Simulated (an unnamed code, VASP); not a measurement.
# LiF (V_K centre (self-trapped hole) in LiF): VASP beside the unnamed code, part 2 of 2

Aim: how closely do two programs agree when they are given the same cell, functional and k mesh? Of the first pair: The structure shown is the start of the unnamed-code relaxation below; VASP solves that cell, so the two are compared at the walk's first step.

VASP 6.6.1 and the unnamed code.

So far. Step 3 (VASP: single point, HSE06, start cell, pair 1): The run ends at a pressure of -5.92 GPa, with forces up to 2.4 eV/Å.

In doubt: the hybrid run may have settled on a false gap or state (unnamed code), so the values of those runs are not to be relied on.

## Step 6: VASP: single point, HSE06, relaxed atoms in a fixed cell, pair 2

Level of this step: HSE06, spin-polarised from a ferromagnetic start; plane waves and PAW (Li_sv, F) (VASP).

The same cell, functional, mesh and smearing now go to VASP, with its own data sets.

The run reads the wave functions of an earlier VASP run, which isn't shown here.

Contents of INCAR:

```
SYSTEM = LiF
PREC = Accurate
ENCUT = 650
EDIFF = 1E-06
NELM = 100
ISMEAR = -1
SIGMA = 0.01
LREAL = Auto
ALGO = Normal
LHFCALC = .TRUE.
AEXX = 0.25
GGA = PE
HFSCREEN = 0.208
LASPH = .TRUE.
NELECT = 159
NBANDS = 101
ISPIN = 2
MAGMOM = -0 -0 -0 -0 -0 -0 -0 -0 -0 -0 -0 -0 -0 -0 -0 -0 -0 0.47 -0 0 -0 -0 -0 -0 0 -0 0.47 -0 0.01 0.01 0.01 0.01
PRECFOCK = Fast
LORBIT = 11
LWAVE = .FALSE.
LCHARG = .FALSE.
ISIF = 2
NUPDOWN = 1
```

Contents of POSCAR:

```
LiF
1.0
   -4.0671287500      4.0671287500      4.0671287500
    4.0671287500     -4.0671287500      4.0671287500
    4.0671287500      4.0671287500     -4.0671287500
Li F
16 16
Direct
    0.0041265326      0.9887514992      0.9887935119
    0.0009561004      0.2500783177      0.7505168103
    0.0045191494      0.5152149751      0.5155678428
    0.0010724069      0.7502807201      0.2505290809
    0.2502043361      0.9995285706      0.7506253912
    0.2498622994      0.2287524095      0.5204835940
    0.2499231057      0.5200960744      0.2291579752
    0.2496294551      0.7498953209      0.9996663116
    0.4987517767      0.9991326744      0.4993793823
    0.4954323024      0.2342586804      0.2346374481
    0.4988020322      0.4992626140      0.9993782435
    0.4952829789      0.7606156308      0.7609245617
    0.7309917695      0.9810797269      0.2499421507
    0.7310483032      0.2493676430      0.9812689109
    0.7687396835      0.4999209914      0.7687762936
    0.7688163409      0.7679772271      0.4998673085
    0.9962083570      0.0004616777      0.4958266461
    0.0754070945      0.2876505859      0.2880149631
    0.9963742074      0.4956423248      0.0008682351
    0.9885605792      0.7440877070      0.7444649699
    0.2498741123      0.9890591640      0.2437254728
    0.2499049697      0.2433189524      0.9894716025
    0.2498195000      0.5062842978      0.7609245731
    0.2499694817      0.7606573695      0.5067726630
    0.5111011779      0.0053586360      0.0057627096
    0.5034384365      0.2540154246      0.7495216801
    0.4242811623      0.4620645370      0.4624853294
    0.5035666736      0.7490821188      0.2545023794
    0.7500944775      0.9975269466      0.7529786061
    0.7497353452      0.2521920997      0.4976440243
    0.7499177620      0.4972645262      0.2527159216
    0.7498074823      0.7521320414      0.9975837007
```

Contents of KPOINTS:

```
Automatic mesh
0
Gamma
1 1 1
0 0 0
```

PAW data sets: Li_sv and F (PBE family, release 64).

On the command line:

```bash
export OMP_NUM_THREADS=3
mpirun -np 1 vasp_gam
```

Output:

```text
[... set-up lines as in an earlier step ...]
 entering main loop
       N       E                     dE             d eps       ncg     rms          rms(c)
DAV:   1    -0.180501310689E+03   -0.18050E+03   -0.33039E+00   456   0.852E+00    0.170E+00
DAV:   2    -0.180553047819E+03   -0.51737E-01   -0.38548E-01   520   0.252E+00    0.882E-01
DAV:   3    -0.180542603833E+03    0.10444E-01   -0.58770E-02   528   0.106E+00    0.600E-01
DAV:   4    -0.180538928710E+03    0.36751E-02   -0.44492E-03   544   0.293E-01    0.381E-01
[...]
DAV:  11    -0.180535899732E+03    0.38468E-05   -0.43688E-06   448   0.107E-02    0.109E-02
DAV:  12    -0.180535898468E+03    0.12636E-05   -0.16926E-06   360   0.745E-03    0.699E-03
DAV:  13    -0.180535898146E+03    0.32274E-06   -0.95735E-07   328   0.520E-03
   1 F= -.18053590E+03 E0= -.18053590E+03  d E =0.000000E+00  mag=     1.0000
```

Parts of OUTCAR (step 6):

```text
  Total      -10.1794589    -10.0437874    -10.0378251     -0.0330079     -2.2085567     -0.0351676
  in kB      -60.6054282    -59.7976810    -59.7621831     -0.1965188    -13.1490802     -0.2093772
  external PRESSURE =     -60.0550974 kB  Pullay stress =       0.0000000 kB

 POSITION                                       TOTAL-FORCE (eV/Angst)
 -----------------------------------------------------------------------------------
      8.02615      0.01695      0.01661         0.020242      0.003359     -0.001470
      4.06566      2.03924     -2.03146         0.001097      0.000816      0.000817
      4.17395      0.01982      0.01694        -0.018648     -0.000490     -0.000558
      4.06606     -2.02819      2.03692         0.001262      0.003200     -0.001315
      6.10049      0.00529      2.02993         0.001065      0.006688     -0.009323
      2.03102      2.20273     -0.17029         0.000220     -0.011051      0.009427
      2.03084     -0.16681      2.19975         0.001631      0.010438     -0.008836
      6.10042      2.03113     -0.00058         0.000746     -0.007484      0.007604
      4.06615     -0.00407      4.06105         0.000689      0.001780     -0.004228
     -0.10793      2.01653      2.01345         0.020656     -0.000042      0.000172
      4.06647      4.06273     -0.00534         0.000012     -0.000589     -0.003581
      4.17392      2.01564      2.01312        -0.018099      0.000686      0.000004
      2.03369     -0.00059      5.94667        -0.000666     -0.000094      0.021519
      2.03189      5.95000     -0.00347         0.003100      0.021888      0.001395
[...]
-----------------------------------------------------------------------------------
    total drift:                               -0.003947      0.008526     -0.006984

  FREE ENERGIE OF THE ION-ELECTRON SYSTEM (eV)
  ---------------------------------------------------
  free  energy   TOTEN  =      -180.5358981457 eV

  energy  without entropy=     -180.5358981457  energy(sigma->0) =     -180.53589815

 magnetization (x)
# of ion       s       p       d       tot
------------------------------------------
    1       -0.000  -0.000   0.000  -0.000
    2       -0.000  -0.000   0.000  -0.000
    3       -0.000  -0.000   0.000  -0.000
    4       -0.000  -0.000   0.000  -0.000
    5       -0.000  -0.000   0.000  -0.000
    6       -0.001  -0.001   0.000  -0.002
    7       -0.001  -0.001   0.000  -0.002
    8       -0.000  -0.000   0.000  -0.000
    9       -0.000  -0.000   0.000  -0.000
   10       -0.000  -0.000   0.000  -0.000
   11       -0.000  -0.000   0.000  -0.000
   12       -0.000  -0.000   0.000  -0.000
   13       -0.000  -0.000   0.000  -0.000
[...]
--------------------------------------------------
tot          0.011   0.930   0.000   0.941

[... 2 parts as in an earlier step ...]

[... 1 further part left out ...]
[key lines of the parts left out:]
E-fermi :  -2.5334
```

The run ends at a pressure of -6.01 GPa, with forces up to 0.027 eV/Å.

## Step 7: Differences

What differs besides the data sets and the points named for the pairs above, as far as they apply: site moments are counted in spheres of each program's own size. Total energies have different zeros and are not compared.

Both answers:

```csv
quantity,unnamed code,VASP,difference
"total moment, fixed by the input (μB)",1.00,1.00,0.00
moment on F27 (μB),0.47,0.46,+0.02
moment on F18 (μB),0.47,0.46,+0.02
```

The largest component of a force difference here is 28 meV/Å. The cell carries a charge of +1 e against a uniform background, so its pressure also hangs on how the neutralising background is counted, and in a defect's cell a gap may be the spacing between its levels.

## Step 8: Outcome

```yaml
r_m_s_force_difference_single_point_hse06_start_cell_pair_1: 3.7 % of the r.m.s. force
difference_in_moment_on_f27_single_point_hse06_relaxed_atoms_in_a_fixed_cell_pair_2: 0.016 μB
r_m_s_force_difference_single_point_hse06_relaxed_atoms_in_a_fixed_cell_pair_2: 8.7 meV/Å
```

**Reading.** The r.m.s. force difference is 3.7 % of the r.m.s. force (single point, HSE06, start cell, pair 1), beyond the 3 % picked in this series as the mark of a large difference. What causes the difference of the single point, HSE06, start cell, pair 1 pair stays open here. Such differences can come from data sets, numerical settings and the points named under the comparisons, not from the functional's error against experiment.

[Lines on the potential files, build, host, timing and source positions are cut from VASP's logs without a mark.]

[Logs are printed without paths, hosts, clocks, repeated set-up lines and the standing remarks that a program may print on its own settings, such as how far it seeks lower states.]

[Hosts, paths, dates, database ids (printed as entryN), source tags and the programs' standing remarks are cut or masked in the printed files.]

[VASP runs that did not converge can be left out without a line of their own.]
